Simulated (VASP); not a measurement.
Here is a VASP 6.6.1 calculation.

File INCAR:

```
PREC = Accurate ; ENCUT = 520
EDIFF = 1E-7 ; ISMEAR = -1
SIGMA = 0.05 ; LREAL = False
LASPH = True ; NELM = 120
ALGO = Normal ; ISIF = 2
LWAVE = False ; LCHARG = False
ISPIN = 2 ; MAGMOM = 0.6 4
LORBIT = 11 ; LMAXMIX = 4
GGA = PE ; NBANDS = 25
```

The input KPOINTS:

```
regular mesh
0
Gamma
  10 10 8
```

Contents of POSCAR:

```
MnRh
1.0
    2.7789296501      0.0000000000      0.0000000000
    0.0000000000      2.7789296501      0.0000000000
    0.0000000000      0.0000000000      3.5600000000
Rh Mn
1 1
Direct
    0.5000000000      0.5000000000      0.5000000000
    0.0000000000      0.0000000000      0.0000000000
```

Potentials or basis: VASP PAW PBE potentials, release 64 (Rh_pv, Mn_pv).

Run with:

```sh
$ cat potpaw_PBE.64/Rh_pv/POTCAR potpaw_PBE.64/Mn_pv/POTCAR > POTCAR
$ mpirun -np 1 vasp_std > vasp.out
```

Predict the net moment.

3.35 μB per cell.

Estimate the pressure.

0.3 GPa.

Predict the band gap on the k mesh.

none (metal or under the smearing width).

Stress tensor (GPa, compression positive):
```
 2.49  0.00  0.00
 0.00  2.49  0.00
 0.00  0.00 -4.09
```

Timing: the PBE single point behind this (2 atoms in its input) took 98 s of wall time on one MPI rank of Intel Xeon Platinum 8488C (Sapphire Rapids). The host was shared with other jobs.
